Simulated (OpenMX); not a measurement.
# TaS2 in OpenMX: reference runs

Aim: a first look at TaS2 with PBE, on the cell as given.

All numbers are computed with OpenMX 3.8.5; they aren't measurements. Logs are shortened: lines on timing, memory, paths and dates and some standing lists are left out, and cuts for length are marked.

### 1 The cell of the first run

The cell holds a slab with vacuum, 6 atoms: a = 3.350 Å, b = 3.350 Å, c = 23.790 Å, α = 90.00°, β = 90.00°, γ = 120.00°.

### 2 Single point, PBE (the (0 0 1) slab of TaS2, cut from the database cell, not relaxed)

TaS2.dat reads:

```
System.CurrrentDirectory             ./
System.Name                          TaS2
DATA.PATH                            ./DFT_DATA13
level.of.stdout                      1
level.of.fileout                     1
Species.Number                       3
<Definition.of.Atomic.Species
  S   S7.0-s2p2d1f1          S_PBE13
  Ta  Ta7.0-s3p2d2f1         Ta_PBE13
  E   H7.0-s2p1              E
Definition.of.Atomic.Species>

Atoms.Number                         8
Atoms.SpeciesAndCoordinates.Unit     FRAC
<Atoms.SpeciesAndCoordinates
    1  S     0.6666666667    0.3333333334    0.3152585120   3.000  3.000
    2  Ta    0.0000000000    0.0000000000    0.3768390080   6.500  6.500
    3  S     0.3333333333    0.6666666666    0.4384195040   3.000  3.000
    4  S     0.6666666667    0.3333333334    0.5615804960   3.000  3.000
    5  Ta    0.0000000000    0.0000000000    0.6231609920   6.500  6.500
    6  S     0.3333333333    0.6666666666    0.6847414880   3.000  3.000
    7  E     0.3333333333    0.6666666666    0.7772173182   0.000  0.000
    8  E     0.6666666667    0.3333333334    0.2227826818   0.000  0.000
Atoms.SpeciesAndCoordinates>

Atoms.UnitVectors.Unit               Ang
<Atoms.UnitVectors
     3.3500021206    0.0000000000    0.0000000000
    -1.6750010603    2.9011869392    0.0000000000
     0.0000000000    0.0000000000   23.7900000000
Atoms.UnitVectors>

scf.XcType                           GGA-PBE
scf.SpinPolarization                 off
scf.ElectronicTemperature            580.226
scf.energycutoff                     400.0
scf.maxIter                          100
scf.EigenvalueSolver                 band
scf.Kgrid                            9 9 1
scf.Mixing.Type                      rmm-diisk
scf.Init.Mixing.Weight               0.05
scf.Min.Mixing.Weight                0.001
scf.Max.Mixing.Weight                0.3
scf.Mixing.History                   25
scf.Mixing.StartPulay                8
scf.criterion                        1.0e-8
MD.Type                              nomd
```

Potentials or basis: OpenMX 2013 PBE set, S7.0-s2p2d1f1, Ta7.0-s3p2d2f1, grid cutoff 400 Ry.

On the command line:

```bash
$ openmx TaS2.dat -nt 1 > TaS2.std
```

TaS2.out:

```text
Required cutoff energy (Ryd) for 3D-grids = 400.0000
      Used cutoff energy (Ryd) for 3D-grids = 402.2414, 402.2414, 405.0402
  Num. of grids of a-, b-, and c-axes = 35, 35, 288

  Num.Grid1.    35
  Num.Grid2.    35
  Num.Grid3.   288

  Cell_Volume =   1560.313064874882 (Bohr^3)
  GridVol     =      0.004422656080 (Bohr^3)
  Cell vectors (bohr) of the grid cell (gtv)
    gtv_a =  0.180873887688,  0.000000000000,  0.000000000000
    gtv_b = -0.090436943844,  0.156641381621,  0.000000000000
    gtv_c =  0.000000000000,  0.000000000000,  0.156099240515
    |gtv_a| =  0.180873887688
    |gtv_b| =  0.180873887690
    |gtv_c| =  0.156099240515

***********************************************************

***********************************************************
                  SCF history at MD= 1
***********************************************************

   SCF=   1  NormRD=  1.000000000000  Uele= -42.767179871056
   SCF=   2  NormRD=  1.990183923200  Uele= -42.952994376706
   SCF=   3  NormRD=  1.956952876875  Uele= -42.962386374582
   SCF=   4  NormRD=  1.016400071822  Uele= -43.240592114428
   SCF=   5  NormRD=  0.634779667436  Uele= -43.302757134189
   SCF=   6  NormRD=  0.440527503286  Uele= -43.290236837749
   SCF=   7  NormRD=  0.316517180632  Uele= -43.261184968114
   SCF=   8  NormRD=  0.230702076215  Uele= -43.232765095305
   SCF=   9  NormRD=  0.061415573398  Uele= -43.030906967906
   SCF=  10  NormRD=  0.097852883430  Uele= -43.112586496015
   SCF=  11  NormRD=  0.031905821233  Uele= -43.042620193480
   SCF=  12  NormRD=  0.005566270833  Uele= -43.024673354208
   SCF=  13  NormRD=  0.000744423820  Uele= -43.023150886291
   SCF=  14  NormRD=  0.002636744982  Uele= -43.022469683430
   SCF=  15  NormRD=  0.001890218393  Uele= -43.022389350421
   SCF=  16  NormRD=  0.000029325178  Uele= -43.022214119265
   SCF=  17  NormRD=  0.000005915206  Uele= -43.022254963275
   SCF=  18  NormRD=  0.000001001598  Uele= -43.022249730982
   SCF=  19  NormRD=  0.000000164769  Uele= -43.022249412163
   SCF=  20  NormRD=  0.000000429194  Uele= -43.022249439758
   SCF=  21  NormRD=  0.000000008603  Uele= -43.022249451332
   SCF=  22  NormRD=  0.000000000989  Uele= -43.022249448822

***********************************************************
        Total energy (Hartree) at MD = 1
***********************************************************

  Uele.        -43.022249448822

  Ukin.         51.217696163406
  UH0.       -1689.946489779716
  UH1.           0.035034672649
  Una.         -73.288954034973
  Unl.          12.372609232564
  Uxc0.        -24.390684875453
  Uxc1.        -24.390684875453
  Ucore.      1568.258822112369
  Uhub.          0.000000000000
  Ucs.           0.000000000000
  Uzs.           0.000000000000
  Uzo.           0.000000000000
  Uef.           0.000000000000
  UvdW           0.000000000000
  Utot.       -180.132651384606

  Note:
[... 19 lines left out ...]
  (see also PRB 72, 045121(2005) for the energy contributions)

  Chemical potential (Hartree)      -0.189495433407

***********************************************************
           Eigenvalues (Hartree) of SCF KS-eq.
***********************************************************

   Chemical Potential (Hatree) =  -0.18949543340675
   Number of States            =  50.00000000000004
   Eigenvalues
              Up-spin           Down-spin

   kloop=0
   k1=  -0.44444 k2=  -0.44445 k3=   0.00000

    1   -2.70621512430181  -2.70621512430181
    2   -2.70621401425172  -2.70621401425172
    3   -1.51779046399215  -1.51779046399215
    4   -1.51778882047954  -1.51778882047954
    5   -1.51116670282835  -1.51116670282835
    6   -1.51116638037310  -1.51116638037310
[... 24 lines left out ...]
   31   -0.03383558570524  -0.03383558570524
   32   -0.02474569716444  -0.02474569716444
   [... 110 higher levels ...]

   kloop=1
   k1=  -0.44444 k2=  -0.33333 k3=   0.00000

    1   -2.70621347264520  -2.70621347264520
    2   -2.70621232657045  -2.70621232657045
    3   -1.51657838175070  -1.51657838175070
    4   -1.51657650391133  -1.51657650391133
    5   -1.51283274891102  -1.51283274891102
    6   -1.51283161891061  -1.51283161891061
[... 24 lines left out ...]
   31   -0.04572850526083  -0.04572850526083
   32   -0.04274879988495  -0.04274879988495
   [... 110 higher levels ...]

   [... 38 further k-points ...]

   kloop=40
   k1=   0.00000 k2=  -0.00000 k3=   0.00000

    1   -2.70675625042047  -2.70675625042047
    2   -2.70675446974317  -2.70675446974317
    3   -1.50836163730207  -1.50836163730207
    4   -1.50836152913904  -1.50836152913904
    5   -1.50795306617109  -1.50795306617109
    6   -1.50794826842716  -1.50794826842716
[... 24 lines left out ...]
   31   -0.03243168924659  -0.03243168924659
   32   -0.03207843138850  -0.03207843138850
   [... 110 higher levels ...]

***********************************************************
                   Mulliken populations
***********************************************************

  Total spin moment (muB)   0.000000000

                    Up spin      Down spin     Sum           Diff
      1    S      3.113051105  3.113051105   6.226102210   0.000000000
      2   Ta      6.258322213  6.258322213  12.516644426   0.000000000
      3    S      3.122634035  3.122634035   6.245268069   0.000000000
      4    S      3.122634035  3.122634035   6.245268069   0.000000000
      5   Ta      6.258322213  6.258322213  12.516644426   0.000000000
      6    S      3.113051105  3.113051105   6.226102210   0.000000000
      7    E      0.005992648  0.005992648   0.011985295   0.000000000
      8    E      0.005992648  0.005992648   0.011985295   0.000000000

 Sum of MulP: up   =    25.00000 down          =    25.00000
              total=    50.00000 ideal(neutral)=    50.00000

  Decomposed Mulliken populations

    1    S          Up spin      Down spin     Sum           Diff
            multiple
  s           0    0.916501349  0.916501349   1.833002697   0.000000000
   sum over m      0.916501349  0.916501349   1.833002697   0.000000000
  s           1   -0.003794719 -0.003794719  -0.007589437   0.000000000
   sum over m     -0.003794719 -0.003794719  -0.007589437   0.000000000
   sum over m+mul  0.912706630  0.912706630   1.825413260   0.000000000
  px          0    0.692682465  0.692682465   1.385364931   0.000000000
  py          0    0.692801913  0.692801913   1.385603825   0.000000000
  pz          0    0.723260940  0.723260940   1.446521881   0.000000000
   sum over m      2.108745318  2.108745318   4.217490637   0.000000000
  px          1    0.003076006  0.003076006   0.006152013   0.000000000
  py          1    0.003054141  0.003054141   0.006108282   0.000000000
  pz          1    0.003647996  0.003647996   0.007295992   0.000000000
   sum over m      0.009778144  0.009778144   0.019556287   0.000000000
   sum over m+mul  2.118523462  2.118523462   4.237046924   0.000000000
  d3z^2-r^2   0    0.023116355  0.023116355   0.046232709   0.000000000
  dx^2-y^2    0    0.020496185  0.020496185   0.040992369   0.000000000
  dxy         0    0.020525871  0.020525871   0.041051742   0.000000000
  dxz         0    0.016451541  0.016451541   0.032903082   0.000000000
  dyz         0    0.016435021  0.016435021   0.032870041   0.000000000
   sum over m      0.097024972  0.097024972   0.194049944   0.000000000
   sum over m+mul  0.097024972  0.097024972   0.194049944   0.000000000
  f5z^2-3r^2  0    0.001425410  0.001425410   0.002850821   0.000000000
  f5xz^2-xr^2 0   -0.000399193 -0.000399193  -0.000798386   0.000000000
  f5yz^2-yr^2 0   -0.000383730 -0.000383730  -0.000767460   0.000000000
  fzx^2-zy^2  0    0.000079051  0.000079051   0.000158101   0.000000000
  fxyz        0    0.000075618  0.000075618   0.000151235   0.000000000
  fx^3-3*xy^2 0   -0.012449433 -0.012449433  -0.024898866   0.000000000
  f3yx^2-y^3  0   -0.003551682 -0.003551682  -0.007103363   0.000000000
   sum over m     -0.015203959 -0.015203959  -0.030407918   0.000000000
   sum over m+mul -0.015203959 -0.015203959  -0.030407918   0.000000000

    2   Ta          Up spin      Down spin     Sum           Diff
            multiple
  s           0    0.998968335  0.998968335   1.997936670   0.000000000
   sum over m      0.998968335  0.998968335   1.997936670   0.000000000
  s           1    0.210342181  0.210342181   0.420684362   0.000000000
   sum over m      0.210342181  0.210342181   0.420684362   0.000000000
  s           2   -0.008499368 -0.008499368  -0.016998736   0.000000000
   sum over m     -0.008499368 -0.008499368  -0.016998736   0.000000000
   sum over m+mul  1.200811148  1.200811148   2.401622297   0.000000000
  px          0    0.994630836  0.994630836   1.989261671   0.000000000
  py          0    0.994622794  0.994622794   1.989245588   0.000000000
  pz          0    0.994245464  0.994245464   1.988490928   0.000000000
   sum over m      2.983499093  2.983499093   5.966998187   0.000000000
  px          1    0.093344647  0.093344647   0.186689294   0.000000000
  py          1    0.093338859  0.093338859   0.186677718   0.000000000
  pz          1    0.105964325  0.105964325   0.211928649   0.000000000
   sum over m      0.292647831  0.292647831   0.585295661   0.000000000
   sum over m+mul  3.276146924  3.276146924   6.552293848   0.000000000
  d3z^2-r^2   0    0.310069664  0.310069664   0.620139328   0.000000000
  dx^2-y^2    0    0.310093280  0.310093280   0.620186561   0.000000000
  dxy         0    0.311453658  0.311453658   0.622907316   0.000000000
  dxz         0    0.370627881  0.370627881   0.741255762   0.000000000
  dyz         0    0.370348287  0.370348287   0.740696574   0.000000000
[... 143 lines left out ...]
  dxy         0    0.020525871  0.020525871   0.041051742   0.000000000
  dxz         0    0.016451541  0.016451541   0.032903082   0.000000000
  dyz         0    0.016435021  0.016435021   0.032870041   0.000000000
   sum over m      0.097024972  0.097024972   0.194049944   0.000000000
   sum over m+mul  0.097024972  0.097024972   0.194049944   0.000000000
  f5z^2-3r^2  0    0.001425410  0.001425410   0.002850821   0.000000000
  f5xz^2-xr^2 0   -0.000399193 -0.000399193  -0.000798386   0.000000000
  f5yz^2-yr^2 0   -0.000383730 -0.000383730  -0.000767460   0.000000000
  fzx^2-zy^2  0    0.000079051  0.000079051   0.000158101   0.000000000
  fxyz        0    0.000075618  0.000075618   0.000151235   0.000000000
  fx^3-3*xy^2 0   -0.012449433 -0.012449433  -0.024898866   0.000000000
  f3yx^2-y^3  0   -0.003551682 -0.003551682  -0.007103363   0.000000000
   sum over m     -0.015203959 -0.015203959  -0.030407918   0.000000000
   sum over m+mul -0.015203959 -0.015203959  -0.030407918   0.000000000

    7    E          Up spin      Down spin     Sum           Diff
            multiple
  s           0    0.004507006  0.004507006   0.009014011   0.000000000
   sum over m      0.004507006  0.004507006   0.009014011   0.000000000
  s           1    0.001831687  0.001831687   0.003663373   0.000000000
   sum over m      0.001831687  0.001831687   0.003663373   0.000000000
   sum over m+mul  0.006338692  0.006338692   0.012677384   0.000000000
  px          0    0.000178460  0.000178460   0.000356920   0.000000000
  py          0    0.000178563  0.000178563   0.000357126   0.000000000
  pz          0   -0.000703067 -0.000703067  -0.001406135   0.000000000
   sum over m     -0.000346045 -0.000346045  -0.000692089   0.000000000
   sum over m+mul -0.000346045 -0.000346045  -0.000692089   0.000000000

    8    E          Up spin      Down spin     Sum           Diff
            multiple
  s           0    0.004507006  0.004507006   0.009014011   0.000000000
   sum over m      0.004507006  0.004507006   0.009014011   0.000000000
  s           1    0.001831687  0.001831687   0.003663373   0.000000000
   sum over m      0.001831687  0.001831687   0.003663373   0.000000000
   sum over m+mul  0.006338692  0.006338692   0.012677384   0.000000000
  px          0    0.000178460  0.000178460   0.000356920   0.000000000
  py          0    0.000178563  0.000178563   0.000357126   0.000000000
  pz          0   -0.000703067 -0.000703067  -0.001406135   0.000000000
   sum over m     -0.000346045 -0.000346045  -0.000692089   0.000000000
   sum over m+mul -0.000346045 -0.000346045  -0.000692089   0.000000000

***********************************************************
       xyz-coordinates (Ang) and forces (Hartree/Bohr)
***********************************************************

<coordinates.forces
  8
    1     S     1.67500   0.96706   7.50000  -0.000033664712  0.000082016524 -0.029049096038
    2    Ta     0.00000   0.00000   8.96500  -0.000004958021  0.000002937214  0.000363353275
    3     S    -0.00000   1.93412  10.43000   0.000039618413 -0.000083239251  0.025607961544
    4     S     1.67500   0.96706  13.36000  -0.000039618332  0.000083239251 -0.025607961544
    5    Ta     0.00000   0.00000  14.82500   0.000004957854 -0.000002937214 -0.000363353277
    6     S    -0.00000   1.93412  16.29000   0.000033664791 -0.000082016524  0.029049096041
    7     E    -0.00000   1.93412  18.49000   0.000000816353 -0.000000471433 -0.000009300232
    8     E     1.67500   0.96706   5.30000  -0.000000816347  0.000000471433  0.000009300232
coordinates.forces>

***********************************************************
       Fractional coordinates of the final structure
***********************************************************

     1      S     0.66666666670000   0.33333333340000   0.31525851200000
     2     Ta     0.00000000000000   0.00000000000000   0.37683900800000
     3      S     0.33333333330000   0.66666666660000   0.43841950400000
     4      S     0.66666666670000   0.33333333340000   0.56158049600000
     5     Ta     0.00000000000000   0.00000000000000   0.62316099200000
     6      S     0.33333333330000   0.66666666660000   0.68474148800000
     7      E     0.33333333330000   0.66666666660000   0.77721731820000
     8      E     0.66666666670000   0.33333333340000   0.22278268180000
```

It took 4.9 min on 1 thread of Arm Neoverse V1, shared host; peak memory 1.9 GiB.

Results:

| Property | Result |
| --- | --- |
| Free energy | -4901.6882 eV |
| Largest force | 1.494 eV/Å |
| Band gap on the k mesh | none (metal or under the smearing width) |
| Mulliken charges | S -0.23, -0.25; Ta +0.48 e |
| Work function | 5.10 eV |

Forces on the atoms (eV/Å):
```
S   -0.002  0.004 -1.494
Ta   0.000  0.000  0.019
S    0.002 -0.004  1.317
S   -0.002  0.004 -1.317
Ta   0.000  0.000 -0.019
S    0.002 -0.004  1.494
```

Levels at points of the mesh, in eV from the Fermi level:
```csv
k point,band 22,band 23,band 24,band 25,band 26,band 27
"(0.00, 0.00, 0.00)",-0.95,-0.89,-0.89,0.02,0.03,0.04
```

Caveat: Mulliken charges move with the basis; the basis of atomic orbitals isn't converged, which shifts pressures, moduli and gaps.
